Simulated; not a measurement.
The system is MnAu.

```xyz
2
Lattice="3.2078 0.0000 0.0000 0.0000 3.2078 0.0000 0.0000 0.0000 3.2078" Properties=species:S:1:pos:R:3 pbc="T T T"
Au    0.0000    0.0000    0.0000
Mn    1.6039    1.6039    1.6039
```

The cell comes from a database or a generator and needn't be the stable form of this composition.

Base run:

- Program: an electronic-structure code
- Functional: PBEsol
- Potentials or basis: all-electron LAPW, scalar-relativistic
- Cutoff: 252 eV
- Density cutoff: 1008 eV
- Basis error allowed: 0.001 eV/atom
- k mesh: 8 × 8 × 8
- Occupations: fermi-dirac, width 0.05 eV
- Spin: collinear spin, ferromagnetic start
- Starting moments: [0.0, 4.0] μB
- Hubbard terms: Au d U = 2 eV, Mn d U = 2 eV

Its results: band gap on the k mesh none (metal or under the smearing width); pressure 0.9 GPa; net moment 4.43 μB per cell; site moments Au +0.05; Mn +4.30 μB.

Question: The run is repeated on the same cell with these changes: hubbard terms from Au d U = 2 eV, Mn d U = 2 eV to Au d U = 8 eV, Mn d U = 8 eV. What comes out?

Answer: Band gap on the k mesh none (metal or under the smearing width); pressure 15.2 GPa; net moment 4.89 μB per cell; site moments Au +0.03; Mn +4.72 μB.

Caveats: the magnetic state may not be the lowest; U is the effective U less J, on atomic orbitals that reach past the spheres; the U is typed as a test and isn't derived for this compound.

Not every run made on this cell is shown here.

Of two timed runs behind this (inputs of 2 atoms), the shorter took 21 s of wall time and the longer 24 s, on 2 threads of Arm Neoverse V1. Launch command: `dft run input.yaml --threads 2 --pin off --max-ram 6144MiB --backend cpu --events-out ev --progress --plain --runs-dir out`. The hosts were shared with other jobs. The program was a development build.
